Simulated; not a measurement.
Crystal: LuSb.

```xyz
2
Lattice="0.0000 3.0393 3.0393 3.0393 0.0000 3.0393 3.0393 3.0393 0.0000" Properties=species:S:1:pos:R:3 pbc="T T T"
Lu    0.0000    0.0000    0.0000
Sb    3.0393    3.0393    3.0393
```

The cell is a database's computed one.

- Program: an electronic-structure code
- Task: relaxation of cell and atoms
- Functional: PBE
- Dispersion: D4
- Potentials or basis: built-in PAW
- Cutoff: 420 eV (not typed: the program's choice for these potentials)
- k mesh: 8 × 8 × 8
- Occupations: fermi-dirac, width 0.05 eV
- Spin: no spin polarisation

At the start: volume 28.08 Å³/atom.

Q: Where does the relaxation end?

A: It ends after 6 steps and the volume is 27.37 Å³/atom (-2.5 %); space group Fm-3m (No. 225, to 0.05 Å).

The path:
```
step  energy change (eV)  largest force (eV/Å)  volume (Å³)
   1              0.0000                0.0000        56.15
   2             -0.0031                0.0000        53.64
   3             -0.0076                0.0000        54.78
   4             -0.0072                0.0000        54.78
   5             -0.0072                0.0000        54.74
   6             -0.0072                0.0000        54.74
```

Final structure:
```cif
data_structure
_symmetry_space_group_name_H-M 'P 1'
_symmetry_Int_Tables_number 1
_cell_length_a 4.2620
_cell_length_b 4.2620
_cell_length_c 4.2620
_cell_angle_alpha 60.000
_cell_angle_beta 60.000
_cell_angle_gamma 60.000
_cell_volume 54.74
loop_
_atom_site_label
_atom_site_type_symbol
_atom_site_fract_x
_atom_site_fract_y
_atom_site_fract_z
_atom_site_occupancy
Lu1 Lu 0.00000 0.00000 0.00000 1
Sb1 Sb 0.50000 0.50000 0.50000 1
```

Caveat: the plane-wave basis is chosen anew once the cell has moved, so the energies of steps on either side of that aren't comparable; pairwise dispersion overbinds metals, which lowers pressure and volume.

Timing: the PBE+D4 cell relaxation behind this (2 atoms in its input) took 4.4 s on 2 threads of Intel Xeon 6975P-C (Granite Rapids), with a peak memory of 0.46 GiB. The command was `dft run input.yaml --threads 2 --pin off --max-ram 5632MiB --backend cpu --events-out ev --progress --plain --runs-dir out`. The host was shared, so the time is rough. The program was a development build.
